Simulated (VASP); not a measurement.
A run of VASP 6.6.1 is set up as follows.

File POSCAR:

```
CaHI
1.0
    4.0710000000      0.0000000000      0.0000000000
    0.0000000000      4.0710000000      0.0000000000
    0.0000000000      0.0000000000      8.9410000000
I Ca H
2 2 2
Direct
    0.5000000000      0.0000000000      0.3250000000
    0.0000000000      0.5000000000      0.6750000000
    0.5000000000      0.0000000000      0.8400000000
    0.0000000000      0.5000000000      0.1600000000
    0.5000000000      0.5000000000      0.0000000000
    0.0000000000      0.0000000000      0.0000000000
```

INCAR.step1

```
PREC = Accurate
ENCUT = 500
EDIFF = 1E-8
ISMEAR = 0
SIGMA = 0.01
LREAL = F
LASPH = T
NELM = 100
ALGO = Normal
LWAVE = T
LCHARG = F
GGA = PS
KPAR = 4
```

Contents of INCAR.step2:

```
PREC = Accurate
ENCUT = 500
EDIFF = 1E-8
ISMEAR = 0
SIGMA = 0.01
LREAL = F
LASPH = T
NELM = 1
ALGO = Exact
LWAVE = T
LCHARG = F
GGA = PS
NBANDS = 438
LOPTICS = T
ISTART = 1
KPAR = 4
```

The input INCAR.step3:

```
PREC = Accurate
ENCUT = 500
EDIFF = 1E-8
ISMEAR = 0
SIGMA = 0.01
LREAL = F
LASPH = T
ALGO = EVGW0
LWAVE = F
LCHARG = F
GGA = PS
NELMGW = 1
NBANDS = 438
ENCUTGW = 120
NOMEGA = 50
PRECFOCK = Fast
ISTART = 1
NBANDSGW = 26
KPAR = 4
```

KPOINTS

```
regular mesh
0
Gamma
  4 4 2
```

Potentials or basis: VASP PAW PBE potentials, release 64 (I_GW, Ca_sv_GW, H_GW).

The run is started by

```bash
$ cat potpaw_PBE.64/I_GW/POTCAR potpaw_PBE.64/Ca_sv_GW/POTCAR potpaw_PBE.64/H_GW/POTCAR > POTCAR
$ cp INCAR.step1 INCAR
$ mpirun -np 4 vasp_std > vasp.out
$ cp INCAR.step2 INCAR
$ mpirun -np 4 vasp_std > vasp.out
$ cp INCAR.step3 INCAR
$ mpirun -np 4 vasp_std > vasp.out
```

(1) Estimate the quasiparticle gap.

(2) Estimate the least direct quasiparticle gap.

(3) Estimate the band gap on the k mesh, mean-field level.

Results:

(1) 4.92 eV.

(2) 5.48 eV.

(3) 3.22 eV, direct.

Caveat: bands, screening cutoff and mesh are small and nothing is extrapolated, so the quasiparticle values aren't converged; spin-orbit coupling is left out, which moves the levels of the heavy elements.

Run time: the VASP run behind this (6 atoms in its input) needed 14 min on 4 MPI ranks of Intel Xeon Platinum 8488C (Sapphire Rapids). The host was shared with other jobs.
